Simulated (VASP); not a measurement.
Runs of VASP 6.6.1 on KPt. It takes space group P-6m2 (No. 187, hexagonal). The conventional cell has a = 3.001 Å, b = 3.001 Å, c = 5.346 Å, α = 90.00°, β = 90.00°, γ = 120.00°. Pt (site symmetry -6m2) is surrounded by 6 Pt at 3.00 Å and 6 K at 3.19 Å. K (site symmetry -6m2) has 6 K at 3.00 Å and 6 Pt at 3.19 Å as nearest neighbours. The cell comes from a database or a generator and needn't be the stable form of this composition.

```csv
task,level,potentials or basis,spin,U,cell,k mesh,cutoff (eV),smearing,k mesh for the DOS,LDAUTYPE,hund's J,optimiser,other keys,gap on the mesh (eV),pressure (GPa)
single point,RPBE+D3(BJ)+U,"VASP PAW PBE potentials, release 64 (Pt, K_sv)",off,Pt d U = 5.3 eV,as given,10 × 10 × 5,520,methfessel-paxton 2 0.2 eV,-,-,-,-,ISMEAR = 2; SIGMA = 0.2,none,-24.9
single point,revTPSS+D3(BJ),"VASP PAW PBE potentials, release 64 (Pt, K_sv)",off,-,as given,10 × 10 × 5,520,gaussian 0.05 eV,-,-,-,-,-,none,-7.7
relaxation of the atoms,revPBE+U,"VASP PAW PBE potentials, release 64 (Pt, K_pv)",off,"Pt d U = 3 eV, J = 1.0 eV","atoms relaxed from: atoms moved at random, drawn with an rms of 0.1 Å",10 × 10 × 5,500,fermi-dirac 0.02 eV,-,1,1,BFGSLineSearch,-,none,3.5
single point,LDA,"VASP PAW LDA potentials, release 64 (Pt, K_pv)",off,-,as given,10 × 10 × 5,500,gaussian 0.05 eV,-,-,-,-,-,none,(a)
```

Q: Estimate the missing entries.

A: (a) -5.4.

Caveats: the PAW data sets were made with another functional, which shifts forces and pressure a little (some runs); U without spin polarisation on a metal has little footing (some runs); pairwise dispersion overbinds metals, which lowers pressure and volume (some runs); the U is typed as a test and isn't derived for this compound (some runs).

A k mesh can miss the band edges, and the runs leave out spin-orbit coupling on Pt.

A gap of «none» marks a metal or a gap under the smearing width.

The runs don't all hold the same shells in valence.

Runs at the PBE level aren't shown here.

Wall times with 2 atoms in the input: LDA single point, 6.3 s; RPBE+D3(BJ)+U single point, 9.1 s; revTPSS+D3(BJ) single point, 79 s; revPBE+U relaxation, 4.1 min. They ran on one MPI rank of Intel Xeon Platinum 8559C (Emerald Rapids). This isn't a like-for-like benchmark. The hosts were shared with other jobs, which can slow a run.
